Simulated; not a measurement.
# InSe (R3m): notebook, part 2 of 2

The steps go on from the part before.

## Step 4: Relaxation of cell and atoms, PBEsol, target pressure 10 GPa, at which the enthalpy is minimised

Input file input.yaml:

```yaml
crystal:
  lattice:
    - [2.0, 1.1547005384, 8.44]
    - [-2.0, 1.1547005384, 8.44]
    - [0.0, -2.3094010768, 8.44]
  atoms:
    - { symbol: In, position: [0.8886, 0.8886, 0.8886] }
    - { symbol: In, position: [0.0, 0.0, 0.0] }
    - { symbol: Se, position: [0.1719, 0.1719, 0.1719] }
    - { symbol: Se, position: [0.3835, 0.3835, 0.3835] }
kpoints:
  mp_grid: { grid: [8, 8, 8] }
scf:
  occupations: { method: fermi_dirac, width: 0.05 }
hamiltonian:
  xc: pbesol
  pseudopotentials: { kind: all_electron, lapw: { basis_error: 0.002 } }
output:
  forces: true
  stress: true
relax:
  f_tol: 0.02
  max_steps: 60
  cell: { p_target: 10 }
```

Potentials or basis: all-electron LAPW, scalar-relativistic.

Command:

```
$ dft run input.yaml --threads 2 --pin off --max-ram 8192MiB --backend cpu --events-out ev --progress --plain --runs-dir out
```

What it wrote:

```text
Warning: RAYON_NUM_THREADS=2 ignored (pool sized by the plan → 2); use --threads N
The last accepted step is kept in <dir> (removed where the run ends without a failure and the disk answers)
LAPW: plane waves up to 8.449 Å⁻¹, error target 2.0e-3 eV per atom; small_component_spin mean_spin; Se in spheres of 1.227 Å, 24 of its electrons in bands, Dirac shells []; In in spheres of 1.328 Å, 21 of its electrons in bands, Dirac shells [] (how accurate: hamiltonian.pseudopotentials.lapw.basis_error, Limitations)
Engine: dft, aarch64-unknown-linux-gnu
Pseudopotentials: kind: all_electron
Pseudopotential: In, LAPW, valence charge 21, lapw/all_electron/scalar/gaussian/In, Koelling and Harmon's equation, gaussian nucleus
Pseudopotential: Se, LAPW, valence charge 24, lapw/all_electron/scalar/gaussian/Se, Koelling and Harmon's equation, gaussian nucleus
Functional definition: PBEsol
  exchange = pbesol_x
  correlation = pbesol_c
Crystal: 4 atoms, lattice volume = 116.948 Å³
Basis set: ecut = 271.99631969663534 eV, 1217 PW (Γ), FFT grids on a1−a3, a2−a3, a3, exchange–correlation at level 2
Bands: 54, of which v1, the nominal top of the filled ones, is band 45 counted from 1 (44 counted from 0)
Symmetry: 6 space group operations
Space group: R3m (ITA 160), of the structure as read, at distance tolerance 4.9e-5 Å
k-points: 65 of 512 (time reversal used)
Non-local potential: In, projectors of the file, none
Non-local potential: Se, projectors of the file, none
Initial density: superposition of atomic densities (chi_scale 0.1, normalization cell, long waves 34 % of neutral atoms (reshape's long-wave potential 1.34 eV rms, cloud 2.62 Å wide))
Initial wavefunctions: plane waves of lowest kinetic energy (no species holds an atomic orbital)
Functional: x = pbesol(κ = 0.804, μ = 0.12345679012345678), c = pbesol(β = 0.046)
iter 1 solved again at ethr=1.63e-3 eV; its pass at ethr=1.00e-1 eV (dr2=1.47e0 eV) is discarded
SCF iter   1: F=—  HF=-452111.100674 eV  |F-HF|=—  |Δ(HF+E_count)|=         —  Δρ=2.48e-2  dr2=1.47e0  ethr=1.63e-3  ⟨swp⟩=2.0  Hψ=21920  notcnv=0
[... 69 lines left out ...]
Basis set: ecut = 312.1116133729836 eV, 1205 PW (Γ), FFT grids on a1−a3, a2−a3, a3, exchange–correlation at level 2
iter 1 solved again at ethr=6.12e-11 eV; its pass at ethr=1.00e-1 eV (dr2=5.51e-8 eV) is discarded
SCF iter   1: F=—  HF=-452110.146903 eV  |F-HF|=—  |Δ(HF+E_count)|=         —  Δρ=1.24e-5  dr2=5.05e-8  ethr=6.12e-11  ⟨swp⟩=5.0  Hψ=28439  notcnv=0  reapply=64
preconditioner: auto → Resta (q_TF=auto, 2.703 Å⁻¹)  ε∞=3.2  [insulator: Δε(μ)=0.689 eV  Ē_g=15.697 eV  σ=0.050 eV  W_gap=1.00  n_scr=30 (ndim 8)  ℏωp=23.5 eV  f_vac=0.105  D(μ)=0.00/eV (n_scr^D=0)  ε∞_Penn≈3.2]
SCF iter   2: F=-452110.146903 eV  HF=-452110.146903 eV  |F-HF|=2.19e-7  |Δ(HF+E_count)|=   4.51e-7  Δρ=6.46e-6  dr2=9.13e-9  ethr=5.62e-11  ⟨swp⟩=2.9  Hψ=9734  notcnv=0
SCF 6 converged in 2 iterations: F = -452110.146903 eV  dr2 = 9.13e-9
relax step   6: F+E_penalty+E_count = -452110.14690320 eV  Δ(F+E_penalty+E_count) = -8.428e-5 eV  max|allowed force component| = 1.004e-2 eV/Å  Δτ_max = 0.0000 Å  P = +10.031 GPa  Ω = 95.142 Å³  stress off target by 3.34e-2 GPa  SCF on the basis re-selected at this cell (its energy is not comparable with the rows above)  (2 SCF iters)
basis re-selected at this cell: Δ(F+E_penalty+E_count) = -8.428e-5 eV, ΔP = -0.000 GPa vs the last step (what re-selecting the basis moved, after the strain that the cell walked since its last selection, with what the two solves' SCF thresholds leave and, on support functions, any second-order correction that the steps lacked; it is no measure of the basis error at this ecutwfc). This SCF's stress stands 3.34e-2 GPa from its target on what of the cell is left free (relax.cell.stress_tol is 5.00e-2 GPa) and its largest allowed force component is 1.00e-2 eV/Å (relax.f_tol is 2.00e-2 eV/Å): within both
SCF converged after 2 iterations
Free energy (F): -452110.146903 eV
Harris-Foulkes:  -452110.146903 eV  (|F-HF|=2.19e-7)
Internal energy: -452110.146885 eV  (E = F + TS)
E sigma→0 (E₀):  -452110.146894 eV
Entropy (-TS):   -0.000018 eV (-0.005 meV/atom)
Fermi energy:    12.570482 eV
--- Per-component energies (eV) ---
  E_band       = -4202.915170
  E_kinetic    = 471094.683755
  E_xc         = -13263.668337
  E_electrostatic = -909941.162302  (all electrons and nuclei)
  E_smearing   = -0.000018  (= −TS)
  E_closure    = 0.000000  (closes the sum)
  E_atoms      = -452095.124779  (free atoms, spherical and without spin; not in F)
  Σ components = -452110.146903   (vs F -452110.146903, Δ=0.00e0)
  Basis errors (estimates in eV, not in F): energy 1.2e-3 per atom: plane waves 1.1e-3 (6.7e-4 summed), levels above the bands 8.4e-66, relativity 1.7e-8, radial functions 5.0e-5, core shells 4.1e-6; eigenvalues (radial functions only) 3.8e-7; not estimated: angular momenta, meshes, grids; target (lapw.basis_error) 2.0e-3; muffin-tin radii Se 1.145 Å, In 1.240 Å
--- Forces (eV/Å), atoms counted from 1 ---
  atom   1  In     0.00000000     0.00000000    -0.01003593
  atom   2  In     0.00000000     0.00000000     0.00928879
  atom   3  Se    -0.00000000    -0.00000000     0.00282031
  atom   4  Se    -0.00000000    -0.00000000    -0.00207230
  max |Σ_I F_I| component: 8.62e-7 eV/Å
--- Stress (GPa, compression-positive) ---
       10.033431      -0.000000      -0.000000
       -0.000000      10.033431       0.000000
       -0.000000       0.000000      10.026368
  P = ⅓ Tr σ = 10.0311 GPa (100.311 kbar)
--- Relaxed structure (5 steps of the walk, 5 accepted, 1 SCFs on fresh bases) ---
  F+E_penalty+E_count = -452110.14690320 eV   max|allowed force component| = 1.004e-2 eV/Å   (the final SCF, on the basis selected at the relaxed cell)
  cell:  # Å, volume = 95.1421 Å³
    - [1.8888536165039482, 1.0905301439483535, 7.6981342853070585]
    - [-1.8888536165039482, 1.0905301439483535, 7.6981342853070585]
    - [-2.2297092646146008e-33, -2.1810602878967056, 7.6981342853070585]
  atoms:
    - { symbol: In, position: [0.8868074795298426, 0.8868074795298426, 0.8868074795298423] }
    - { symbol: In, position: [0.0015996308239585267, 0.0015996308239585267, 0.0015996308239585282] }
    - { symbol: Se, position: [0.16214351551407885, 0.16214351551407885, 0.16214351551407877] }
    - { symbol: Se, position: [0.3934493741321201, 0.3934493741321201, 0.39344937413212006] }
```

It took 4.7 min on 2 threads of Arm Neoverse V2, shared host; peak memory 0.8 GiB.

Results:

* Free energy: -452110.1469 eV
* Relaxed volume: 23.79 Å³/atom
* Relaxed cell: a = 8.001 Å, b = 8.001 Å, c = 8.001 Å, α = 27.31°, β = 27.31°, γ = 27.31°
* Space group after relaxing (to 0.05 Å): R3m (No. 160)
* Energy change on relaxing (the enthalpy is what falls): +128.8 meV/atom
* Ionic steps: 6
* Pressure after relaxing: 10.0 GPa
* Largest force after relaxing: 0.010 eV/Å
* Band gap on the k mesh: 0.69 eV

Forces in eV/Å, atoms in the order of the input:
```
In   0.000  0.000 -0.010
In   0.000  0.000  0.009
Se   0.000  0.000  0.003
Se   0.000  0.000 -0.002
```

Step by step:
| step | energy change (eV) | largest force (eV/Å) | volume (Å³) |
| --- | --- | --- | --- |
| 1 | 0.0000 | 0.3002 | 116.95 |
| 2 | 0.3014 | 0.7192 | 101.82 |
| 3 | 0.5346 | 0.1396 | 94.88 |
| 4 | 0.5148 | 0.0177 | 95.15 |
| 5 | 0.5153 | 0.0100 | 95.14 |
| 6 | 0.5153 | 0.0100 | 95.14 |

Final structure:
```xyz
4
Lattice="1.8889 1.0905 7.6981 -1.8889 1.0905 7.6981 0.0000 -2.1811 7.6981" Properties=species:S:1:pos:R:3 pbc="T T T"
In    0.0000    0.0000   20.4803
In    0.0000    0.0000    0.0369
Se    0.0000    0.0000    3.7446
Se    0.0000    0.0000    9.0865
```

Caveat: the volume moved by over 15 %; spin-orbit coupling is left out, which moves the levels of the heavy elements. PBEsol gaps usually lie below the measured ones, often by a third to a half.

## Step 5: Summary

| cell | gap on the mesh (eV) | pressure (GPa) | largest force (eV/Å) |
| --- | --- | --- | --- |
| relaxed | 0.36 | 0.0 | 0.02 |
| relaxed to 5 GPa | 0.58 | 5.0 | - |
| relaxed to 10 GPa | 0.69 | 10.0 | 0.01 |

Alike in all rows: task relaxation of cell and atoms; level PBEsol; potentials or basis all-electron LAPW, scalar-relativistic; no spin polarisation; k mesh 8 × 8 × 8; smearing fermi-dirac 0.05 eV; basis error allowed 0.002 eV/atom.

Caveats: spin-orbit coupling is left out, which moves the levels of the heavy elements; the volume moved by over 15 % (some runs).

Compare energies only between runs with the same functional and basis.
